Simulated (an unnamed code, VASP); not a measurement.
**One calculation of SnS, two programs**

```
Sn S
1.0
     2.07400   -5.74000    0.00000
     2.07400    5.74000    0.00000
     0.00000    0.00000    4.17700
Sn S
2 2
Cartesian
  2.0740 4.3624 3.1327
  2.0740 -4.3624 1.0442
  2.0740 1.7335 3.1327
  2.0740 -1.7335 1.0442
```

Measurements of this composition are mostly on another form, of space group No. 62.

Alike in both runs: task single point; functional PBE; k mesh 7 × 7 × 7; occupations fermi-dirac, width 0.05 eV; no spin polarisation.

|  | VASP | unnamed code |
| --- | --- | --- |
| version | VASP 6.6.1 | unnamed code |
| potentials or method | VASP PAW PBE potentials, release 64 (Sn_d, S) | unnamed-code PAW |
| plane-wave cutoff (eV) | 520 | 420 |
| valence electrons in the cell | 40 | 40 |

|  | VASP | unnamed code | unnamed code less VASP |
| --- | --- | --- | --- |
| gap on the k mesh at the Fermi level (eV) | 0.84 | 0.85 | +0.012 |
| least direct gap on the mesh (eV) | 0.98 | 0.98 | -0.001 |
| pressure (GPa) | -1.4 | -1.4 | +0.05 |
| largest component of the traceless stress (GPa) | 1.00 | 1.03 | +0.030 |
| rms of the force components (eV/Å) | 0.175 | 0.175 | -0.0002 |

Atom by atom the forces differ by 0.001 eV/Å (rms over components). With one functional, cell and mesh, what is left measures potentials, basis and numerics.

Caveats: spin-orbit coupling is left out, which moves the levels of the heavy elements; the cell was measured hot, at 905 K; an odd mesh through Γ misses points on the zone boundary, where band edges often lie (VASP); odd divisions of the mesh miss points on the zone boundary, where band edges often lie, so the gap on the mesh can be too wide (unnamed code).

Cost of the runs:

- unnamed code: 6.1 s of wall time on 1 thread of an Intel Xeon at 2.3 GHz, started by `dft run input.yaml --threads 1 --pin off --max-ram 3584MiB --backend cpu --events-out ev --progress --plain --runs-dir out`.

Each time is that of a single run on a shared host, so it is rough. A time includes anything else that the run computed. The unnamed code was a development build. These times show the scale of the cost.
